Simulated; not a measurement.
# NbAs2

**What was measured.** A measured cell of monoclinic NbAs2 (space group C2/m) at 295 K, from the Crystallography Open Database (1995, doi:10.1107/S0108270195007062), has axes, shortest first, 3.396, 7.799, 9.368 Å and 18.01 Å³/atom.

Method: r²SCAN, scalar-relativistic; no spin polarisation; PAW, 500 eV, 10×10×4 k-mesh, Gaussian smearing of 0.05 eV; PAW files: the program's generated set soft_2.

```xyz
6
Lattice="4.6860 -1.7087 -0.0087 4.6860 1.7087 -0.0087 -3.8452 0.0000 6.8330" Properties=species:S:1:pos:R:3 pbc="T T T"
Nb    0.7186    0.0000    1.3401
Nb    4.8082    0.0000    5.4755
As    3.3939    0.0000    0.7104
As    2.1329    0.0000    6.1052
As    6.2417    0.0000    3.2059
As   -0.7150    0.0000    3.6097
```

The chain of runs began from a measured cell (COD), expanded in volume.

The cell above was scaled in volume, and shape and atoms were relaxed at each volume within its symmetry. Energies are counted from the cell above.

```json
{"V (Å³/atom)": "17.489", "ΔE (meV/atom)": "13.03", "P from the stress (GPa)": "5.93"}
{"V (Å³/atom)": "17.853", "ΔE (meV/atom)": "3.15", "P from the stress (GPa)": "2.81"}
{"V (Å³/atom)": "18.218", "ΔE (meV/atom)": "0.00", "P from the stress (GPa)": "0.01"}
{"V (Å³/atom)": "18.582", "ΔE (meV/atom)": "2.91", "P from the stress (GPa)": "-2.53"}
{"V (Å³/atom)": "18.947", "ΔE (meV/atom)": "11.28", "P from the stress (GPa)": "-4.79"}
{"V (Å³/atom)": "19.493", "ΔE (meV/atom)": "32.82", "P from the stress (GPa)": "-7.76"}
```

Task: Do the energies and the pressures agree? Compare −ΔE/ΔV between neighbouring points (1 meV/Å³ = 0.1602 GPa) with the mean of their pressures.

Result: 
```
interval (Å³/atom)  −ΔE/ΔV (GPa)  mean P (GPa)
    17.49 to 17.85           4.3           4.4
    17.85 to 18.22           1.4           1.4
    18.22 to 18.58          -1.3          -1.3
    18.58 to 18.95          -3.7          -3.7
    18.95 to 19.49          -6.3          -6.3
```
They differ by 0.04 GPa at most.

Task: What do the two routes give for V0, B0 and B0′?

Result: A third-order Birch–Murnaghan fit of the energies: V0 = 18.22 Å³/atom, B0 = 133 GPa, B0′ = 4.4. A polynomial of P in ln V, with B = −dP/d ln V at P = 0: V0 = 18.22 Å³/atom, B0 = 133 GPa, B0′ = 4.3.

B0·V0 = 133.0 GPa × 18.22 Å³ = 15.13 eV/atom sets the scale: near the minimum ΔE ≈ ½ B0 V0 x², with x = V/V0 − 1, and a pressure of 1.3 GPa squeezes the volume by about 1 %. At the ends of the curve: x = −4.0 % predicts 12.1 meV/atom and the run gives 13.0; x = +7.0 % predicts 37.0 meV/atom and the run gives 32.8. Compression costs more and expansion less than the parabola says, since the crystal stiffens as it shrinks; B0′ measures that.

**Against experiment.** r²SCAN gives 3.417, 7.841, 9.372 Å and 18.22 Å³/atom, +1.2 % in volume (+0.4 % in length) from the database's cell. The static lattice lacks zero-point motion and thermal expansion, roughly 0.5 to 1.3 % in volume at 295 K by Grüneisen's rule, γ·3k_BT/(B0·V0) with γ of 1 to 2.5, so this level's own overestimate is larger than the figure, nearer 1.7 to 2.4 %. The run is a metal.

Wall times with 6 atoms in the input, where recorded: r2SCAN fixed-volume relaxation (5 runs), 79 s to 2 min each; r2SCAN single point, 1.7 min. They ran on 4 threads of Arm Neoverse V1. Launch command: `dft run input.yaml --threads 4 --pin off --max-ram 7168MiB --backend cpu --events-out ev --progress --plain --runs-dir out`. This isn't a like-for-like benchmark. The hosts were shared, so the times are rough. The program was a development build.
